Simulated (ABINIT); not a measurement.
The system is NbB2.

```
CELL_PARAMETERS angstrom
3.08600 0.00000 0.00000
-1.54300 2.67255 0.00000
0.00000 0.00000 3.30600
ATOMIC_POSITIONS crystal
Nb 0.00000 0.00000 0.00000
B 0.66667 0.33333 0.50000
B 0.33333 0.66667 0.50000
```

Base run:

* Program: ABINIT 10.8.3 (patched build)
* Functional: PBE
* Potentials or basis: JTH PAW PBE v2.0
* Cutoff: 435 eV
* k mesh: 10 × 10 × 8
* Occupations: fermi-dirac, width 0.05 eV
* Spin: no spin polarisation

Its results: band gap on the k mesh none (metal or under the smearing width); pressure 5.8 GPa.

Task: After a change of settings the same cell gave: band gap on the k mesh none (metal or under the smearing width); pressure 6.4 GPa. Which change was it?
A. functional from PBE to PBEsol; k mesh from 10 × 10 × 8 to 6 × 6 × 5
B. functional from PBE to BLYP
C. potentials or basis from JTH PAW PBE v2.0 to PseudoDojo NC SR PBE v0.5 standard; cutoff from 435 eV to 1116 eV

Result: C.

Caveats: the atomic spheres overlap (some runs).

Time and hardware: 5 timed runs behind this (inputs of 3 atoms) took 13 s to 2.4 min of wall time each (median 38 s), on one thread of Arm Neoverse V1. The hosts were shared with other jobs.
